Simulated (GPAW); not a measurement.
MgSe: dielectric tensor with PBE

Crystal: MgSe.

```
Se Mg
1.0
     0.00000    2.72550    2.72550
     2.72550    0.00000    2.72550
     2.72550    2.72550    0.00000
Se Mg
1 1
Direct
  0.50000 0.50000 0.50000
  0.00000 0.00000 0.00000
```

```
Program             : GPAW 26.7.0
Task                : dielectric tensor
Functional          : PBE
Potentials or basis : GPAW PAW data sets (gpaw-data 1.2.1)
Cutoff              : 650 eV
Basis               : pw
k mesh              : 7 × 7 × 7
Occupations         : fermi-dirac, width 0.001 eV
Spin                : no spin polarisation
Response ecut       : 80 eV
Kernel              : ALDA
Maxiter             : 150
Response k mesh     : 19 × 19 × 19
Response bands      : 28
Kernels             : ["ALDA"]
Coarser k mesh      : 19 × 19 × 19
```

The band gap on the k mesh is 2.03 eV, indirect (least direct gap 2.62 eV). The electronic dielectric tensor (diagonal) is 6.43.

Electronic dielectric tensor:
```
6.43 0.00 0.00
0.00 6.43 0.00
0.00 0.00 6.43
```

It took 4.3 min on 1 thread of Arm Neoverse V1 (shared host), peak memory 0.91 GiB.

Caveat: the long-wavelength limit can be off by a per cent or two; an odd mesh through Γ misses points on the zone boundary, where band edges often lie. As with any semilocal functional, this PBE gap is likely too small.
